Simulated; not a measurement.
A 7-atom cell of Ag2HgI4 started from a crystallographic database, relaxed with r2SCAN. Ag is surrounded by 4 I at 2.85 Å; Hg is surrounded by 4 I at 2.84 Å; I is surrounded by 1 Hg at 2.84 Å and 2 Ag at 2.85 Å.

Space group I-4 (No. 82). a = 6.427 Å, b = 6.427 Å, c = 12.948 Å, α = 90.00°, β = 90.00°, γ = 90.00°
```tsv
atom	site	symmetry	x	y	z
Ag	2b	-4..	0.5000	0.5000	0.0000
Ag	2c	-4..	0.0000	0.5000	0.2500
Hg	2a	-4..	0.0000	0.0000	0.0000
I	8g	1	0.2637	0.2357	0.1317
```

4 runs of a plane-wave code on this cell differ in the functional (and in the settings that go with it). Levels are in eV from each run's valence top; v1 is the last filled band, c1 the first empty one.

Run A, mean stress +0.2 GPa (compression positive):
```
point     v5     v3     v1    c1    c2    c3
    Γ  -1.58  -0.05   0.00  2.88  5.34  5.58
    X  -0.79  -0.58  -0.49  3.26  5.34  5.59
    P  -1.02  -0.59  -0.51  3.39  5.39  5.45
    N  -1.21  -0.95  -0.48  3.90  5.88  6.38
```

Run B, mean stress +0.8 GPa (compression positive):
```
point     v5     v3     v1    c1    c2    c3
    Γ  -1.42  -0.05   0.00  1.24  3.50  3.97
    X  -0.76  -0.50  -0.41  1.60  3.49  3.69
    P  -0.94  -0.52  -0.42  1.73  3.53  3.58
    N  -1.10  -0.82  -0.40  2.18  3.97  4.49
```

Run C, mean stress 0.0 GPa (compression positive):
```
point     v5     v3     v1    c1    c2    c3
    Γ  -1.45  -0.04   0.00  1.59  3.90  4.29
    X  -0.77  -0.51  -0.41  1.89  3.98  4.19
    P  -0.96  -0.54  -0.43  2.01  4.03  4.07
    N  -1.11  -0.83  -0.41  2.46  4.46  4.98
```

Run D, mean stress +0.3 GPa (compression positive):
```
point     v5     v3     v1    c1    c2    c3
    Γ  -1.55  -0.05   0.00  2.22  4.63  4.90
    X  -0.78  -0.56  -0.47  2.58  4.64  4.88
    P  -1.00  -0.58  -0.49  2.70  4.69  4.75
    N  -1.18  -0.92  -0.47  3.20  5.17  5.67
```

Task: Match the runs to PBE, r2SCAN, HSE06, PBE0.

Result: A is PBE0, B is PBE, C is r2SCAN, D is HSE06. In order of the gap: PBE 1.24, r2SCAN 1.59, HSE06 2.22, PBE0 2.88 eV.

Spin-unpolarised throughout; all numbers are computed.

Spin-orbit coupling is left out; in compounds of Pb, Bi, Tl or Hg it can lower a gap by up to about 1 eV, split its edges or invert the bands.

The program warns that its thresholds are loose for a hybrid's stress.

Wall times with 7 atoms in the input: PBE band structure, 54 s on 2 threads; r2SCAN single point, 59 s on 2 threads; HSE06 single point, 1.9 min on one NVIDIA H100 GPU, with 2 threads; PBE relaxation, 2.2 min on 2 threads; PBE0 single point, 2.3 min on one NVIDIA H100 GPU, with 2 threads; r2SCAN relaxation, 3.7 min on 2 threads. They ran on 2 threads of AMD EPYC 7R13 (Zen 3), plus one NVIDIA H100 GPU for 2 of the runs. Launch command of the longest: `dft run input.yaml --threads 2 --pin off --max-ram 18432MiB --backend cpu --events-out ev --progress --plain --runs-dir out`. The times give a sense of scale, and aren't a controlled comparison. The hosts were shared, and the program was a development build.
